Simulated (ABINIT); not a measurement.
The system is CaAs2Pd2.

```
Pd As Ca
1.0
    -2.15490    2.15490    5.11336
     2.15490   -2.15490    5.11336
     2.15490    2.15490   -5.11336
Pd As Ca
2 2 1
Direct
  0.25000 0.75000 0.50000
  0.75000 0.25000 0.50000
  0.62025 0.62025 0.00000
  0.37975 0.37975 0.00000
  0.00000 0.00000 0.00000
```

The cell is a database's computed one.

Program: ABINIT 10.8.3 (patched build). Alike in all runs: task single point; no spin polarisation; cell as given; cutoff (eV) 626; smearing fermi-dirac 0.05 eV; the mesh is coarse, so values aren't converged.

Q: Order these runs on this cell by their pressure, lowest first.
A. level PBEsol; potentials or basis JTH PAW PBE v2.0; k mesh 4 × 4 × 4
B. level LDA; potentials or basis JTH PAW LDA v2.0; k mesh 5 × 5 × 5
C. level PBE; potentials or basis JTH PAW PBE v2.0; k mesh 5 × 5 × 5

A: B (-5.9 GPa), A (-2.6 GPa), C (2.0 GPa).

Caveats: all runs use coarse meshes; the PAW data sets were made with another functional, which shifts forces and pressure a little (some runs).

Wall time of the runs with 5 atoms in the input: PBEsol single point, 4.2 min; LDA single point, 5.9 min; PBE single point, 6.1 min. They ran on one thread of Arm Neoverse V2. Launch command: `abinit run.abi > log 2>&1`. This isn't a like-for-like benchmark. The hosts were shared with other jobs.
